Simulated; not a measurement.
Runs of the program on MnSe. The structure is cubic, space group Fm-3m (No. 225). The conventional cell has a = 5.469 Å, b = 5.469 Å, c = 5.469 Å, α = 90.00°, β = 90.00°, γ = 90.00°. Se (site symmetry m-3m) has 6 Mn at 2.73 Å as nearest neighbours. Mn (site symmetry m-3m) has 6 Se at 2.73 Å as nearest neighbours. The cell is a database's computed one.

| task | level | potentials or basis | spin | cell | k mesh | cutoff (eV) | gap on the mesh (eV) | pressure (GPa) | moment (μB) | relaxed volume (Å³/atom) |
| --- | --- | --- | --- | --- | --- | --- | --- | --- | --- | --- |
| relaxation of cell and atoms | revPBE+D3(BJ) | all-electron LAPW, scalar-relativistic | collinear, ferromagnetic start | relaxed | 8 × 8 × 8 | - | - | 0.0 | 4.57 | 18.14 |
| phonons | LDA | all-electron LAPW, scalar-relativistic | collinear, ferromagnetic start | as given | 6 × 6 × 6 | 251 | none | - | 4.54 | - |
| band structure | LDA | all-electron LAPW, relativistic spinors | non-collinear, ferromagnetic start, SOC | as given | 6 × 6 × 6 | 232 | - | -10.1 | 4.53 | - |
| elastic constants | PBEsol | all-electron LAPW, scalar-relativistic | collinear, ferromagnetic start | as given | 6 × 6 × 6 | 251 | none | (c) | (b) | - |
| relaxation of cell and atoms | PBEsol+D4 | all-electron LAPW, scalar-relativistic | collinear, ferromagnetic start | relaxed | 8 × 8 × 8 | - | - | 0.0 | 4.30 | 17.46 |
| relaxation of cell and atoms | RPBE+D3(BJ) | all-electron LAPW, scalar-relativistic | collinear, ferromagnetic start | relaxed | 8 × 8 × 8 | - | - | 0.0 | 4.35 | (a) |

Alike in all rows: smearing fermi-dirac 0.05 eV; basis error allowed 0.001 eV/atom.

Task: Estimate the missing entries.

Result: (a) 17.10; (b) 4.64; (c) -6.7.

Caveats: a cell with one magnetic atom can't hold antiferromagnetic order, which such compounds often take; the k mesh is thin for a metal, which can move the energy by tens of meV per atom (some runs); semilocal functionals often make such compounds metallic where correlation or magnetic order opens a gap, which also shifts bond lengths (some runs); a metal's response needs a denser mesh (some runs); the magnetic state may not be the lowest (some runs); the cell is more than 3 GPa from zero pressure, which shifts response properties (some runs); elastic constants of metals need much finer meshes, so these are rough (some runs).

A k mesh can miss the band edges, and rows without SOC leave out spin-orbit coupling on Se.

A gap of «none» marks a metal or a gap under the smearing width.

Wall times: revPBE+D3(BJ) cell relaxation (2 atoms), 31 s; LDA phonon run, 38 s; PBEsol+D4 cell relaxation (2 atoms), 40 s; PBEsol elastic-constant run (2 atoms), 62 s; LDA band structure with spin-orbit coupling (2 atoms), 65 s; RPBE+D3(BJ) cell relaxation (2 atoms), 2.3 min. They ran on 2 threads of Arm Neoverse V1. Launch command: `dft run input.yaml --threads 2 --pin off --max-ram 6144MiB --backend cpu --events-out ev --progress --plain --runs-dir out`. This isn't a like-for-like benchmark. The hosts were shared with other jobs. The program was a development build.
